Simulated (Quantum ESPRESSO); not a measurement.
Runs of Quantum ESPRESSO 7.5 on LaC2. It takes space group I4/mmm (No. 139, tetragonal). The conventional cell has a = 3.934 Å, b = 3.934 Å, c = 6.572 Å, α = 90.00°, β = 90.00°, γ = 90.00°. Around La (site symmetry 4/mmm) lie 10 C at 2.65 to 2.85 Å. Around C (site symmetry 4mm) lie 1 C at 1.27 Å. 

```tsv
task	level	potentials or basis	cell	form of the LDA correlation	gap on the mesh (eV)	pressure (GPa)	V0 of scaled cells (Å³/atom)	B0 (GPa)	largest force (eV/Å)
equation of state	LDA	GBRV 1.5 LDA	as given	PZ81	-	-	16.48	134	-
band structure	PBEsol	GBRV 1.5 PBEsol	as given	-	none	-0.8	-	-	1.52
single point	PBEsol	GBRV 1.5 PBEsol	atoms moved at random, drawn with an rms of 0.05 Å	-	none	-1.8	-	-	0.69
single point	PBEsol	GBRV 1.5 PBEsol	as given	-	none	-0.8	-	-	1.52
band structure	LDA	GBRV 1.5 LDA	as given	PZ81	none	(a)	-	-	0.90
equation of state	PBEsol	GBRV 1.5 PBEsol	as given	-	-	-	(b)	127	-
```

Alike in all rows: no spin polarisation; k mesh 10 × 10 × 10; cutoff (eV) 612; smearing fermi-dirac 0.05 eV.

Task: Estimate the missing entries.

Result: (a) -3.7; (b) 16.85.

Caveats: the cell was scaled at fixed shape and fractional positions, which overstates the stiffness of a crystal with free parameters, most of all of layers and chains (some runs); some levels on the path didn't converge (some runs); spin-orbit coupling is left out, which moves the levels of the heavy elements (some runs); forces of over 1 eV/Å show positions far from the minimum, so gaps and moduli don't describe the material at rest (some runs).

A k mesh can miss the band edges, and the runs leave out spin-orbit coupling on La.

A gap of «none» marks a metal or a gap under the smearing width.

Wall-clock times with 3 atoms in the input: LDA band structure, 58 s; PBEsol band structure, 66 s; PBEsol single point (2 runs), 39 s to 2.6 min each; LDA equation of state, 4 min; PBEsol equation of state, 4.4 min. They ran on 2 MPI ranks of Arm Neoverse V2. Launch command of the longest: `OMP_NUM_THREADS=1 mpirun -n 2 pw.x -nk 2 -in pw.in > pw.out`. This isn't a like-for-like benchmark. The hosts were shared, so the times are rough.
